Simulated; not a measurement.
# TiGeSb: the cost of one run

Method: DFT PBE, with the methods named in each step.

**1. Starting point**

It takes space group P4/nmm (No. 129, tetragonal). Conventional cell: a = 3.702 Å, b = 3.702 Å, c = 8.214 Å, α = 90.00°, β = 90.00°, γ = 90.00°. Around Ti (site symmetry 4mm) lie 4 Ge at 2.76 Å and 5 Sb at 2.85 to 3.01 Å. Around Ge (site symmetry -4m2) lie 4 Ge at 2.62 Å and 4 Ti at 2.76 Å. Around Sb (site symmetry 4mm) lie 5 Ti at 2.85 to 3.01 Å and 4 Sb at 3.23 Å.

As a file:

```
CELL_PARAMETERS angstrom
3.70220 0.00000 0.00000
0.00000 3.70220 0.00000
0.00000 0.00000 8.21370
ATOMIC_POSITIONS crystal
Ti 0.50000 0.00000 0.24875
Ti 0.00000 0.50000 0.75125
Ge 0.00000 0.00000 0.00000
Ge 0.50000 0.50000 0.00000
Sb 0.50000 0.00000 0.61556
Sb 0.00000 0.50000 0.38444
```

Atoms are numbered in the order of the input: Ti1, Ti2, Ge3, Ge4, Sb5, Sb6.

**2. Product relaxed, PAW**

Contents of input.yaml:

```yaml
crystal:
  lattice:
    - [3.7022, 0.0, 0.0]
    - [0.0, 3.7022, 0.0]
    - [0.0, 0.0, 8.2137]
  atoms:
    - { symbol: Ti, position: [0.5, 0.0, 0.24875] }
    - { symbol: Ti, position: [0.0, 0.5, 0.75125] }
    - { symbol: Ge, position: [0.0, 0.0, 0.0] }
    - { symbol: Ge, position: [0.5, 0.5, 0.0] }
    - { symbol: Sb, position: [0.5, 0.0, 0.61556] }
    - { symbol: Sb, position: [0.0, 0.5, 0.38444] }
kpoints:
  mp_grid: { grid: [9, 9, 4] }
scf:
  occupations: { method: fermi_dirac, width: 0.05 }
hamiltonian:
  xc: pbe
  pseudopotentials: { kind: paw }
output:
  forces: true
  stress: true
  eigenvalues: true
relax:
  f_tol: 0.005
  max_steps: 50
  cell: {}
```

On the command line:

```
$ dft run input.yaml --threads 2 --pin off --max-ram 5120MiB --backend cpu --events-out ev --progress --plain --runs-dir out
```

Q: Estimate wall time and peak memory on 2 threads of Arm Neoverse V1, shared host.

About 47 s, with a peak of 0.55 GiB.
